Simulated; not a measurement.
Input and command of a plane-wave DFT calculation:

```yaml
crystal:
  lattice:
    - [4.5114405007, 0.0, 0.0]
    - [-2.2557202504, 3.9106920049, 0.0]
    - [0.0, 0.0, 25.7671607511]
  atoms:
    - { symbol: Si, position: [0.1649403352, 0.3298806704, 0.329877245] }
    - { symbol: Si, position: [0.8350596648, 0.6701193296, 0.329877245] }
    - { symbol: Mo, position: [0.5, 0.0, 0.329877245] }
    - { symbol: Si, position: [0.6649403352, 0.3298806704, 0.4174196899] }
    - { symbol: Si, position: [0.3350596648, 0.6701193296, 0.4174196899] }
    - { symbol: Mo, position: [0.0, 0.0, 0.4174196899] }
    - { symbol: Si, position: [0.1647593361, 0.3295186723, 0.5058003904] }
    - { symbol: Si, position: [0.8352406639, 0.6704813277, 0.5058003904] }
    - { symbol: Mo, position: [0.5, 0.0, 0.5039821498] }
    - { symbol: Si, position: [0.6626284283, 0.3252568565, 0.5924683855] }
    - { symbol: Si, position: [0.3373715717, 0.6747431435, 0.5924683855] }
    - { symbol: Mo, position: [0.0, 0.0, 0.5887365135] }
    - { symbol: Li, position: [0.6666666667, 0.0, 0.681729287] }
basis:
  ecutwfc: 420
kpoints:
  mp_grid: { grid: [9, 9, 1] }
hamiltonian:
  xc: pbesol
scf:
  occupations: { method: gaussian, width: 0.1 }
output:
  forces: true
  eigenvalues: true
  write_density: true
  write_potential: true
  elf: true
  volumetric_format: npy
relax:
  adjacent_minimum: "off"
  f_tol: 0.03
  max_steps: 70
  constraints: [{ sites: [0, 1, 2, 3, 4, 5] }]
efield:
  axis: 3
  dipole_correction: true
  ramp_width: 0.04
```

```bash
dft run input.yaml --threads 1 --pin off --max-ram 2560MiB --backend cpu --events-out ev --progress --plain --runs-dir out
```

Processor: Intel(R) Xeon(R) Processor @ 2.50GHz (Skylake/Cascade Lake), 1 thread, on a host shared with other jobs.

**Question.** Estimate time, memory and problem size.

**Answer.** About 18 min on 1 thread of Intel(R) Xeon(R) Processor @ 2.50GHz (Skylake/Cascade Lake), with other jobs on the host, peak memory 0.9 GiB. It solves 59 bands at 25 k points (the mesh reduced by the symmetry that the task leaves, which can be less than the crystal's) with about 8881 plane waves, in 45 SCF iterations over 6 ionic steps.
